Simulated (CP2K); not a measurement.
## CuO (Tenorite) under changes of volume

One of the cells (10.135 Å³/atom); the others are scaled copies at fixed shape and fractional positions:

```
Cu O
1.0
     2.90048    0.00000    0.00000
     0.88113    2.76341    0.00000
    -0.68631   -0.50152    5.05787
Cu O
2 2
Direct
  0.50000 0.00000 0.50000
  0.00000 0.50000 0.00000
  0.41840 0.58160 0.75000
  0.58160 0.41840 0.25000
```

| Property | Result |
| --- | --- |
| Program | CP2K 2026.2 |
| Functional | PBE |
| Potentials or basis | POTENTIAL_UZH Cu GTH-PBE-q11, O GTH-PBE-q6; TZVP-MOLOPT-PBE-GTH basis |
| Density cutoff | 8163 eV |
| k mesh | 10 × 10 × 5 |
| Occupations | fermi-dirac, width 0.05 eV |
| Spin | no spin polarisation |

```csv
volume (Å³/atom),energy over the lowest point (meV/atom),pressure (GPa),largest force (eV/Å)
9.527,72.43,23.1,0.060
9.730,46.65,17.8,0.110
9.932,27.18,13.1,0.181
10.135,?,?,?
10.338,4.22,5.1,0.314
10.540,0.06,1.6,0.375
10.743,0.00,-1.4,0.432
```

Problem. What does the run at 10.135 Å³/atom give?

Solution. Energy over the lowest point 13.38 meV/atom; pressure 8.9 GPa; largest force 0.250 eV/Å.

Worked out: A Birch-Murnaghan fit of order 3 (a polynomial in V^(-2/3)) to the other rows has its minimum at 10.64 Å³/atom with B0 = V·E''(V) = 168 GPa and B' = 3.8 at fixed shape and positions, which overstates the stiffness. It gives 13.15 meV/atom at 10.135 Å³/atom, against the run's 13.38, and -dE/dV = 9.0 GPa, against 8.9.

Energies are extrapolated to zero smearing.

Caveats: the basis of atomic orbitals isn't converged, which shifts pressures, moduli and gaps; the run has no spin polarisation.

Time and hardware: 7 timed runs behind this (PBE single point; inputs of 4 atoms) needed 2.7 to 6.3 min of wall time each (median 4.6 min), on 2 MPI ranks of Intel Xeon Platinum 8259CL (Skylake/Cascade Lake). Launch command: `OMP_NUM_THREADS=1 mpirun -n 2 cp2k.psmp -i cuo_eos.inp -o cuo_eos.out`. The hosts were shared with other jobs, which can slow a run.
